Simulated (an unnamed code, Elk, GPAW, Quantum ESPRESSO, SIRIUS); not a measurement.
**Fitting the PBEsol energy curve of HfN**

```yaml
crystal:
  lattice:
    - [0.00000, 2.45482, 2.45482]
    - [2.45482, 0.00000, 2.45482]
    - [2.45482, 2.45482, 0.00000]
  atoms:
    - { symbol: Hf, position: [0.00000, 0.00000, 0.00000] }
    - { symbol: N, position: [0.25000, 0.25000, 0.25000] }
```

The cell comes from a database or a generator and needn't be the stable form of this composition.

The cell was scaled at fixed shape and fractions and run with SIRIUS, all-electron FP-LAPW, apw+lo standard; PBEsol, k mesh 9 × 9 × 9 on the cell of 2 atoms, fermi-dirac occupations of 0.05 eV, no spin polarisation, no spin-orbit coupling. Energies are those that the program minimises, any entropy of the smearing included. For a metal such a mesh isn't converged to the digits shown.

```tsv
V (Å³/atom)	energy over the lowest row (meV/atom)
13.9055	11.51
14.2014	?
14.4973	0.00
14.7931	5.67
15.0890	18.14
15.3849	36.68
15.6807	60.48
```

Task: Fit the third-order Birch-Murnaghan form, give V0, B0 and B′, and predict the energy left open.

Result: With y = (V0/V)^(2/3), E = E0 + (9 V0 B0/16) [(y - 1)³ B′ + (y - 1)² (6 - 4y)]. Least squares through the rows shown give V0 = 14.4115 Å³/atom, E0 = -0.36 meV, B0 = 201.5 GPa (1 eV/Å³ = 160.218 GPa) and B′ = 4.11, with a largest miss of 0.06 meV. At V = 14.2014 the form with these constants gives 1.61 meV; the run gave 1.60 meV an atom. Other set-ups at this level, from all their volumes (Å³/atom, GPa): Elk, all-electron APW+lo, large basis: V0 14.408, B0 201.2; GPAW, PAW data sets generated for this functional: V0 14.513, B0 204.2; the unnamed code, all-electron LAPW, scalar-relativistic: V0 14.409, B0 201.2; Quantum ESPRESSO, GBRV 1.5 PBEsol: V0 14.424, B0 204.8.

Wall times with 2 atoms in the input: PBEsol equation of state in the unnamed code, 2.3 min on one thread. Each time covers all that its run computed. The hosts were shared with other jobs. The unnamed code was a development build. Quantum ESPRESSO was version 7.5.
